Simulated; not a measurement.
# LiHPd: one contact scaled

One table from this session's results is given with a row withheld; the runs are named, their logs left out.

Program: an electronic-structure code. Level of theory: DFT PBE, with the methods named in each step. These are calculated values, not measurements.

## Starting point

The structure is tetragonal, space group P4/mmm (No. 123). Conventional cell: a = 2.779 Å, b = 2.779 Å, c = 3.904 Å, α = 90.00°, β = 90.00°, γ = 90.00°. Around Li (site symmetry 4/mmm) lie 2 H at 1.95 Å. H (site symmetry 4/mmm) is surrounded by 2 Li at 1.95 Å and 4 Pd at 1.97 Å. Pd (site symmetry 4/mmm) has 4 H at 1.97 Å in its first shell of neighbours.

Structure file:

```cif
data_structure
_symmetry_space_group_name_H-M 'P 1'
_symmetry_Int_Tables_number 1
_cell_length_a 2.7795
_cell_length_b 2.7795
_cell_length_c 3.9043
_cell_angle_alpha 90.000
_cell_angle_beta 90.000
_cell_angle_gamma 90.000
_cell_volume 30.16
loop_
_atom_site_label
_atom_site_type_symbol
_atom_site_fract_x
_atom_site_fract_y
_atom_site_fract_z
_atom_site_occupancy
Li1 Li 0.50000 0.50000 0.50000 1
H1 H 0.50000 0.50000 0.00000 1
Pd1 Pd 0.00000 0.00000 0.00000 1
```

Atoms are numbered in the order of the input: Li1, H2, Pd3.

The first run:

Contents of input.yaml:

```yaml
crystal:
  lattice:
    - [2.7794667, 0.0, 0.0]
    - [0.0, 2.7794667, 0.0]
    - [0.0, 0.0, 3.90431543]
  atoms:
    - { symbol: Li, position: [0.5, 0.5, 0.5] }
    - { symbol: H, position: [0.5, 0.5, 0.0] }
    - { symbol: Pd, position: [0.0, 0.0, 0.0] }
kpoints:
  mp_grid: { grid: [10, 10, 7] }
scf:
  occupations: { method: fermi_dirac, width: 0.05 }
hamiltonian:
  xc: pbe
  pseudopotentials: { kind: all_electron, lapw: { basis_error: 0.001 } }
output:
  forces: true
  stress: true
  eigenvalues: true
  populations: true
```

Run with:

```bash
> dft run input.yaml --threads 1 --pin off --max-ram 3072MiB --backend cpu --events-out ev --progress --plain --runs-dir out
```

Among the steps run: The bond as given, LAPW; Shortest bond scaled by 1, crystal datasets; Shortest bond scaled by 1.05, LAPW; Shortest bond scaled by 0.85, LAPW; Shortest bond scaled by 0.8, LAPW; Shortest bond scaled by 0.75, LAPW; Shortest bond scaled by 0.75, norm-conserving.

One of the session's tables, all rows but one given; the rest of the session is left out.

| method | length (Å) | force along the bond (eV/Å) | pressure (GPa) | largest force (eV/Å) |
| --- | --- | --- | --- | --- |
| LAPW | 1.464 | 2.298 | 5.44 | 2.395 |
| LAPW | 1.562 | 1.568 | 4.15 | 1.646 |
| LAPW | 1.659 | 1.030 | 3.23 | 1.089 |
| LAPW | 1.952 | 0.000 | 2.14 | 0.000 |
| LAPW | 2.050 | -0.292 | 2.25 | 0.312 |
| PAW | 1.464 | 2.296 | 5.48 | 2.394 |
| PAW | 1.562 | 1.566 | 4.19 | 1.645 |
| PAW | 1.659 | 1.030 | 3.26 | 1.088 |
| PAW | 1.952 | ? | ? | ? |
| PAW | 2.050 | -0.292 | 2.29 | 0.312 |
| PAW (cutoff 1000 eV) | 1.464 | 2.297 | 5.44 | 2.394 |
| crystal datasets | 1.952 | 0.000 | 2.13 | 0.000 |
| norm-conserving | 1.464 | 2.303 | 5.47 | 2.400 |

Q: Estimate the row for PAW, 1.952 from the others.

As computed: force along the bond (eV/Å): 0.000; pressure (GPa): 2.17; largest force (eV/Å): 0.000.

Limits of these values: Warnings in the runs' records: crystal datasets made, gradients without spin orbit.

Run times: 13 timed runs behind this (inputs of 3 atoms) took 1.5 to 14 s of wall time each (median 6.7 s), on one thread of Intel Xeon 6975P-C (Granite Rapids). The hosts were shared with other jobs. The program was a development build.
